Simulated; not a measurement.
Crystal: AlGaP2.

```
Ga P Al
1.0
     3.86549    0.00000    0.00000
     0.00000    3.86549    0.00000
     0.00000    0.00000    5.45561
Ga P Al
1 2 1
Cartesian
  0.0000 0.0000 0.0000
  1.9327 0.0000 4.0896
  0.0000 1.9327 1.3660
  1.9327 1.9327 2.7278
```

The cell comes from a database or a generator and needn't be the stable form of this composition.

Base run:

* Program: an electronic-structure code
* Functional: PBE0
* Potentials or basis: built-in PAW
* Cutoff: 420 eV (not typed: the program's choice for these potentials)
* k mesh: 6 × 6 × 4
* Occupations: fermi-dirac, width 0.05 eV
* Spin: no spin polarisation

Its results: band gap on the k mesh 2.96 eV, indirect (least direct gap 3.01 eV); pressure 0.2 GPa; largest force 0.013 eV/Å.

Q: The run is repeated on the same cell with these changes: functional from PBE0 to HSE06. What comes out?

A: Band gap on the k mesh 2.29 eV, indirect (least direct gap 2.34 eV); pressure 0.4 GPa; largest force 0.022 eV/Å.

Caveats: the PAW data sets come from PBE, with cores solved anew for the run's functional, which leaves a small shift of forces and pressure; the thresholds are loose for stress.

Wall-clock times with 4 atoms in the input: PBE0 band structure, 66 s; HSE06 band structure, 76 s. They ran on one NVIDIA H100 GPU, with 2 threads of AMD EPYC 7R13 (Zen 3). Each time covers all that its run computed. The hosts were shared, and the program was a development build.
